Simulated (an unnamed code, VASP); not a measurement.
## One calculation of CaF2, two programs

The input INCAR:

```
ALGO = Fast ; EDIFF = 1E-6
ENCUT = 520 ; GGA = PS
ISIF = 2 ; ISMEAR = 0
LASPH = T ; LCHARG = F
LREAL = F ; LWAVE = F
NBANDS = 19 ; NELM = 100
PREC = Accurate ; SIGMA = 0.05
```

The input KPOINTS:

```
k-points
0
Gamma
  8 8 8
```

Contents of POSCAR:

```
CaF2
1.0
    0.0000000000      2.7653906250      2.7653906250
    2.7312500000      0.0341406250      2.7312500000
    2.7312500000      2.7312500000      0.0341406250
Ca F
1 2
Direct
    0.0000000000      0.0000000000      0.0000000000
    0.2500000000      0.2500000000      0.2500000000
    0.7500000000      0.7500000000      0.7500000000
```

Input for the unnamed code:

```yaml
crystal:
  lattice:
    - [0.0, 2.765390625, 2.765390625]
    - [2.73125, 0.034140625, 2.73125]
    - [2.73125, 2.73125, 0.034140625]
  atoms:
    - { symbol: Ca, position: [0.0, 0.0, 0.0] }
    - { symbol: F, position: [0.25, 0.25, 0.25] }
    - { symbol: F, position: [0.75, 0.75, 0.75] }
basis:
  ecutwfc: 420
kpoints:
  mp_grid: { grid: [8, 8, 8] }
hamiltonian:
  xc: pbesol
scf:
  occupations: { method: gaussian, width: 0.05 }
output:
  forces: true
  stress: true
  eigenvalues: true
```

Change from the starting cell: strain +0.0250 x Voigt [0, 0, 0, 1, 0, 0], atoms carried along.

Alike in both runs: task single point; functional PBEsol; k mesh 8 × 8 × 8; occupations gaussian, width 0.05 eV; no spin polarisation.

|  | VASP | unnamed code |
| --- | --- | --- |
| version | VASP 6.6.1 | unnamed code |
| potentials or method | VASP PAW PBE potentials, release 64 (Ca_sv, F) | scalar-relativistic, plane waves, PAW |
| plane-wave cutoff (eV) | 520 | 420 |
| valence electrons in the cell | 24 | 24 |

```tsv
	VASP	unnamed code	unnamed code less VASP
gap on the k mesh at the Fermi level (eV)	7.09	7.11	+0.023
least direct gap on the mesh (eV)	7.34	7.36	+0.022
pressure (GPa)	-1.6	-1.8	-0.22
largest component of the traceless stress (GPa)	0.94	0.88	-0.058
rms of the force components (eV/Å)	0.027	0.024	-0.0029
```

Atom by atom the forces differ by 0.003 eV/Å (rms over components). With one functional, cell and mesh, what is left measures potentials, basis and numerics.

Caveats: the PAW data sets were made with another functional, which shifts forces and pressure a little (VASP). A k mesh can miss the band edges.

Time and hardware:

- unnamed code: 2.3 s of wall time on 1 thread (processor not recorded), started by `dft run input.yaml --threads 1 --pin off --max-ram 1228MiB --backend cpu --events-out ev --progress --plain --runs-dir out`.

Each time is that of a single run on a host shared with other jobs, which can slow it. A run may also have computed things that aren't shown. The unnamed code was a development build. These times show the scale of the cost.
